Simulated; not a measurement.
Molecular dynamics on a 1×2×2 supercell (32 atoms) of SrNiF₆ (R-3m), relaxed with r2SCAN. Forces come from PBEsol in a PAW code: a Langevin thermostat at fixed volume, 1300 K, steps of 1.5 fs. Classical nuclei, no spin polarisation; a few dozen steps show the first response, not equilibrium.

```yaml
crystal:
  lattice:
    - [3.55259768, 2.0510932269, 2.2088012487]
    - [-7.1051953601, 4.1021864538, 4.4176024974]
    - [0.0, -8.2043729076, 4.4176024974]
  atoms:
    - { symbol: Sr, position: [0.5, 0.25, 0.25] }
    - { symbol: Ni, position: [0.0, 0.0, 0.0] }
    - { symbol: F, position: [0.7235812056, 0.3617906028, 0.0342584424] }
    - { symbol: F, position: [0.7235812056, 0.0342584424, 0.3617906028] }
    - { symbol: F, position: [0.2764187944, 0.4657415576, 0.1382093972] }
    - { symbol: F, position: [0.2764187944, 0.1382093972, 0.4657415576] }
    - { symbol: F, position: [0.9314831153, 0.1382093972, 0.1382093972] }
    - { symbol: F, position: [0.0685168847, 0.3617906028, 0.3617906028] }
    - { symbol: Sr, position: [0.5, 0.25, 0.75] }
    - { symbol: Ni, position: [0.0, 0.0, 0.5] }
    - { symbol: F, position: [0.7235812056, 0.3617906028, 0.5342584424] }
    - { symbol: F, position: [0.7235812056, 0.0342584424, 0.8617906028] }
    - { symbol: F, position: [0.2764187944, 0.4657415576, 0.6382093972] }
    - { symbol: F, position: [0.2764187944, 0.1382093972, 0.9657415576] }
    - { symbol: F, position: [0.9314831153, 0.1382093972, 0.6382093972] }
    - { symbol: F, position: [0.0685168847, 0.3617906028, 0.8617906028] }
    - { symbol: Sr, position: [0.5, 0.75, 0.25] }
    - { symbol: Ni, position: [0.0, 0.5, 0.0] }
    - { symbol: F, position: [0.7235812056, 0.8617906028, 0.0342584424] }
    - { symbol: F, position: [0.7235812056, 0.5342584424, 0.3617906028] }
    - { symbol: F, position: [0.2764187944, 0.9657415576, 0.1382093972] }
    - { symbol: F, position: [0.2764187944, 0.6382093972, 0.4657415576] }
    - { symbol: F, position: [0.9314831153, 0.6382093972, 0.1382093972] }
    - { symbol: F, position: [0.0685168847, 0.8617906028, 0.3617906028] }
    - { symbol: Sr, position: [0.5, 0.75, 0.75] }
    - { symbol: Ni, position: [0.0, 0.5, 0.5] }
    - { symbol: F, position: [0.7235812056, 0.8617906028, 0.5342584424] }
    - { symbol: F, position: [0.7235812056, 0.5342584424, 0.8617906028] }
    - { symbol: F, position: [0.2764187944, 0.9657415576, 0.6382093972] }
    - { symbol: F, position: [0.2764187944, 0.6382093972, 0.9657415576] }
    - { symbol: F, position: [0.9314831153, 0.6382093972, 0.6382093972] }
    - { symbol: F, position: [0.0685168847, 0.8617906028, 0.8617906028] }
kpoints:
  mp_grid: { grid: [4, 2, 2] }
hamiltonian:
  xc: pbesol
scf:
  occupations: { method: fermi_dirac, width: 0.112 }
md:
  ensemble: nvt_langevin
  temperature: 1300
  timestep: 1.5
  n_steps: 30
  initial_velocities: maxwell_boltzmann
  seed: 3257
```

Run as `dft run input.yaml --threads 4 --pin off --max-ram 4608MiB --backend cpu --events-out ev --progress --plain --runs-dir out`. It ended after 7.6 min on 4 threads of Arm Neoverse N1, on a shared host, load about 0.8 per core; peak host memory 2 GiB.

| step | t (fs) | T (K) | free energy F from step 0 (meV/atom) | kinetic energy (meV/atom) | largest force (eV/Å) |
| --- | --- | --- | --- | --- | --- |
| 0 | 0 | 1259 | 0.0 | 162.8 | 0.16 |
| 1 | 1.5 | 1260 | 2.1 | 162.8 | 1.19 |
| 2 | 3 | 1174 | 7.9 | 151.7 | 2.37 |
| 3 | 4.5 | 1097 | 16.5 | 141.8 | 3.50 |
| 4 | 6 | 1002 | 27.3 | 129.6 | 4.56 |
| 5 | 7.5 | 922 | 39.2 | 119.2 | 5.47 |
| 6 | 9 | 809 | 51.1 | 104.6 | 6.11 |
| 7 | 10.5 | 716 | 61.6 | 92.5 | 6.32 |
| 8 | 12 | 626 | 69.9 | 80.9 | 6.10 |
| 9 | 13.5 | 568 | 75.4 | 73.4 | 5.60 |
| 10 | 15 | 552 | 78.6 | 71.4 | 4.90 |

The temperature goes from 1259 K to 552 K in 15 fs. The thermostat hasn't had time to restore it. The atoms start on their lattice sites with kinetic energy alone, so much of it first passes into potential energy. By the last step the atoms have moved 0.14 Å in the root mean square, the drift of the whole cell taken out, 0.25 Å at most. The job's limit cut the run after 10 of 30 steps.

Positions (Å) and forces (eV/Å) at step 10:
```
Sr   0.020   0.055   3.307    -0.086  -0.127   0.231
Ni   0.021   0.030   0.057     3.368  -2.313  -0.143
F    0.094   2.684   3.427    -0.272  -0.928  -0.913
F    2.400  -1.440   3.340    -2.258   1.207  -1.450
F   -2.216   1.328   3.210    -0.537   0.454   0.371
F   -0.010  -2.648   3.285    -0.476  -0.987  -0.527
F    2.301   1.315   3.173    -0.209   0.246   1.201
F   -2.333  -1.258   3.560     0.568   0.153  -1.146
Sr  -0.019  -4.116   5.491    -0.110   0.075  -0.097
Ni  -0.097  -4.163   2.211     4.444   0.538   2.005
F    0.131  -1.428   5.413    -0.257   0.769   0.940
F    2.486  -5.424   5.629    -1.692   0.845  -1.540
F   -2.212  -2.722   5.443    -0.290  -0.581   0.636
F    0.103  -6.713   5.438    -0.232   0.084   0.589
F    2.155  -2.841   5.519     1.396   0.501  -0.574
F   -2.431  -5.526   5.483     1.523   0.928   0.011
Sr  -3.562   2.094   5.437     0.044  -0.347   0.393
Ni  -3.560   2.038   2.234     1.325  -1.308  -2.251
F   -3.703   4.588   5.676     1.090   1.669   0.100
F   -1.192   0.668   5.508     0.244  -0.386   0.553
F   -5.786   3.404   5.685    -1.502   0.314  -1.061
F   -3.568  -0.661   5.612    -0.071  -0.900  -0.664
F   -1.167   3.253   5.389    -1.036  -0.183   1.199
F   -5.835   0.661   5.438    -1.126  -0.335   0.996
Sr  -3.574  -1.995   7.739     0.033  -0.003   0.025
Ni  -3.537  -2.123   4.446    -0.871   1.353  -0.071
F   -3.516   0.657   7.721    -0.135  -0.730   0.086
F   -1.099  -3.307   7.749    -1.511  -0.406  -0.313
F   -5.746  -0.605   7.769    -1.534  -0.081  -0.484
F   -3.742  -4.800   7.629     0.532   1.631   1.658
F   -1.284  -0.711   7.745     0.587  -0.270  -0.419
F   -5.778  -3.306   7.783    -0.951  -0.883   0.660
```
